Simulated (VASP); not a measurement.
NbAl3:

```
CELL_PARAMETERS angstrom
-1.91698 1.91698 4.29245
1.91698 -1.91698 4.29245
1.91698 1.91698 -4.29245
ATOMIC_POSITIONS crystal
Nb 0.00000 0.00000 0.00000
Al 0.25000 0.75000 0.50000
Al 0.75000 0.25000 0.50000
Al 0.50000 0.50000 0.00000
```

The cell comes from a database or a generator and needn't be the stable form of this composition.

* Program: VASP 6.6.1
* Task: single point
* Functional: PBE
* Potentials or basis: VASP PAW PBE potentials, release 64 (Nb_sv, Al)
* Cutoff: 520 eV
* k mesh: 10 × 10 × 10
* Occupations: fermi-dirac, width 0.05 eV
* Spin: no spin polarisation

On this cell: pressure 1.9 GPa; largest force under 0.003 eV/Å; band gap on the k mesh none (metal or under the smearing width).

The same run follows on a disturbed copy (atoms moved at random, drawn with an rms of 0.05 Å):

```
CELL_PARAMETERS angstrom
-1.91698 1.91698 4.29245
1.91698 -1.91698 4.29245
1.91698 1.91698 -4.29245
ATOMIC_POSITIONS crystal
Nb 0.01252 0.99349 0.00162
Al 0.26676 0.77860 0.54049
Al 0.74767 0.25350 0.50668
Al 0.52260 0.50509 0.01989
```

What does the disturbed cell give?

The energy (extrapolated to zero smearing) moves by +17.6 meV/atom; pressure 2.3 GPa; largest force 0.805 eV/Å; band gap on the k mesh none (metal or under the smearing width).

Forces on the atoms (eV/Å):
```
Nb   0.718  0.176 -0.247
Al  -0.757 -0.273  0.028
Al   0.215  0.407  0.327
Al  -0.176 -0.309 -0.108
```

Stress tensor (GPa, compression positive):
```
 2.46  0.35  0.24
 0.35  2.08 -0.18
 0.24 -0.18  2.45
```

Timing: of two timed runs behind this (PBE single point; inputs of 4 atoms), the shorter took 2.9 min of wall time and the longer 13 min, on one MPI rank of Intel Xeon Platinum 8488C (Sapphire Rapids). Launch command: `mpirun -np 1 vasp_std > vasp.out`. The hosts were shared with other jobs, which can slow a run.
